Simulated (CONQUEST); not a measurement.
NbP:

```
CELL_PARAMETERS angstrom
3.34985 0.00000 0.00000
0.00000 3.34985 0.00000
0.00000 0.00000 11.48022
ATOMIC_POSITIONS crystal
Nb 0.00000 0.50000 0.74988
Nb 0.50000 0.00000 0.24988
Nb 0.00000 0.00000 0.49988
Nb 0.50000 0.50000 0.99988
P 0.00000 0.50000 0.33275
P 0.50000 0.00000 0.83275
P 0.00000 0.00000 0.08275
P 0.50000 0.50000 0.58275
```

The cell is a database's computed one.

```yaml
Program: CONQUEST 1.3
Task: single point
Functional: PBEsol
Potentials_or_basis: PseudoDojo NC PBEsol, DZP, grid cutoff 120 Ha
k_mesh: 8 × 8 × 3
Occupations: fermi-dirac, width 0.05 eV
Spin: no spin polarisation
```

On this cell: pressure -4.3 GPa; largest force 0.038 eV/Å; band gap on the k mesh none (metal or under the smearing width).

The same run follows on a disturbed copy (atoms moved at random, drawn with an rms of 0.05 Å):

```xyz
8
Lattice="3.3498 0.0000 0.0000 0.0000 3.3498 0.0000 0.0000 0.0000 11.4802" Properties=species:S:1:pos:R:3 pbc="T T T"
Nb    1.6084    3.3436    2.9324
Nb    3.2834    1.6687    8.6725
Nb    1.6472    1.6642    0.0160
Nb    3.3221    3.3391    5.7562
P     1.6121    0.0473    9.5610
P     3.2871    1.7222    3.8209
P     0.0029    3.3133    0.8889
P     1.6778    1.6384    6.6290
```

Q: What changes?

A: The energy (extrapolated to zero smearing) moves by +27.2 meV/atom; pressure -3.7 GPa; largest force 1.273 eV/Å; band gap on the k mesh none (metal or under the smearing width).

Forces in eV/Å, atoms in the order of the input:
```
Nb   0.299  0.403 -1.108
Nb   0.299  0.403 -1.108
Nb   0.131 -0.048 -0.264
Nb   0.131 -0.048 -0.264
P    0.048 -0.705  0.230
P    0.048 -0.705  0.230
P   -0.464  0.341  1.136
P   -0.464  0.341  1.136
```

Stress tensor (GPa, compression positive):
```
-2.94 -0.04 -0.02
-0.04 -1.55  0.17
-0.02  0.17 -6.47
```

Caveats: the box holds several primitive cells, so bands are folded and the points are those of the box's own zone; the basis of atomic orbitals isn't converged, which shifts pressures, moduli and gaps.

Run times: of two timed runs behind this (PBEsol single point), the shorter needed 2.4 min of wall time and the longer 3.5 min, on one thread of Intel Xeon Platinum 8488C (Sapphire Rapids). Launch command: `OMP_NUM_THREADS=1 Conquest`. The hosts were shared with other jobs, which can slow a run.
